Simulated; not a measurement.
# RbAu: stationary points along a deformation path

All numbers below come from an electronic-structure code, DFT PBE, scalar-relativistic, plane waves, PAW. Cutoff 420 eV, Γ-centred 10×10×10 k-points, Gaussian smearing of 0.03 eV. Spin–orbit coupling is left out, which matters for the heavy elements here. No spin polarisation. Energies are free energies at this smearing, counted from the undisturbed cell; pressure is positive in compression.

Zero of the scan (as given, not relaxed at this level; it stands at 1.0 GPa):

```xyz
2
Lattice="4.0980 0.0000 0.0000 0.0000 4.0980 0.0000 0.0000 0.0000 4.0980" Properties=species:S:1:pos:R:3 pbc="T T T"
Rb    2.0490    2.0490    2.0490
Au    0.0000    0.0000    0.0000
```

At fixed volume and fractional coordinates, lengths along (0.000, 0.000, 1.000) are scaled against those across it; ρ is that ratio over its starting value. V = 34.410 Å³/atom. Δσ is the stress along the axis less the mean stress across it (compression positive).

| ρ | ΔE (meV/atom) | Δσ (GPa) | space group |
| --- | --- | --- | --- |
| 0.707 | 118.2 | 4.47 | P4/mmm |
| 0.780 | 59.8 | 3.45 | P4/mmm |
| 0.850 | 25.2 | 2.19 | P4/mmm |
| 0.920 | 6.6 | 1.11 | P4/mmm |
| 1.000 | 0.0 | 0.00 | Pm-3m |
| 1.200 | 35.1 | -2.84 | P4/mmm |
| 1.300 | 76.1 | -4.36 | P4/mmm |
| 1.414 | 137.7 | -5.83 | P4/mmm |

**Question.** How does the stress give the slope of the energy, and where is the energy stationary?

**Answer.** Along the path d ln(length) is 2/3 d ln ρ on the axis and −1/3 d ln ρ across it, so dE/d ln ρ = −(2/3) V Δσ: the energy falls with ρ where Δσ is positive. Δσ vanishes or changes sign at ρ = 1.000 (Pm-3m), a minimum at 0.0 meV/atom. Pairs of stationary points between two samples would go unseen, and could change a minimum read from distant neighbours into a maximum. At ρ = 1.000 the cell is cubic, where symmetry alone makes the stress isotropic and the slope zero.

**Question.** Integrate that slope from ρ = 1 to 0.780 by the trapezoid rule.

**Answer.** With V/N in Å³ and 1 eV/Å³ = 160.2 GPa the slopes at ρ = 1.000, 0.920, 0.850, 0.780 are 0, -159, -314, -494 meV/atom per unit of ln ρ. The steps add 6.6 + 18.7 + 34.7 = 60.0 meV/atom, against 59.8 from the energies; the trapezoid rule misses the curvature of the slope within each step.

The gap closes along the scan, which can put kinks into the curve.

Timing: 8 of the runs behind this (PBE single point; inputs of 2 atoms) took 3.8 to 8.1 s of wall time each (median 7.7 s), on one thread (processor not recorded). Launch command: `dft run input.yaml --threads 1 --pin off --max-ram 1228MiB --backend cpu --events-out ev --progress --plain --runs-dir out`. The program was a development build.
